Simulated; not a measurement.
# LaAg: all-electron results

```
CELL_PARAMETERS angstrom
3.76000 0.00000 0.00000
0.00000 3.76000 0.00000
0.00000 0.00000 3.76000
ATOMIC_POSITIONS crystal
La 0.50000 0.50000 0.50000
Ag 0.00000 0.00000 0.00000
```

Atoms are numbered in the order listed.

The cell is COD entry 9008798, as deposited and not checked against the literature; nothing was relaxed.

Spin–orbit coupling is left out, though it moves levels of the heavy atoms by tenths of an eV or more.

All numbers are computed: DFT, PBE, all-electron LAPW, scalar-relativistic; DFT, PBE, PAW with the program's default frozen-core files, scalar-relativistic.

For LAPW: a Γ-centred 9×9×9 k mesh, Fermi–Dirac smearing of 0.08 eV, basis error target 0.25 meV/atom, no spin polarisation. PAW takes a cutoff of 420 eV at this cell. The runs share mesh, smearing and spin set-up. Values come from LAPW unless marked.

```
Bader charges (from the PAW run) : La1 +1.19, Ag2 -1.19 e
Band gap                         : none: bands cross the Fermi level, a metal
Pressure at this cell            : 32.6 kbar
Volume per atom                  : 26.58 Å³
```

**Question.** Give the computed value. Löwdin charges (with 0.11 e of the cell spilling out of the atomic basis, so their sizes and signs hang on that basis).

**Answer.** La1 -0.27, Ag2 0.38 e.

**Question.** Predict this quantity. Density of states at the Fermi level (0.2 eV bin).

**Answer.** 1.83 states/eV per cell.

Cost: of two timed runs behind this (inputs of 2 atoms), the shorter took 14 s of wall time and the longer 30 s, on one thread (processor not recorded). The program was a development build.
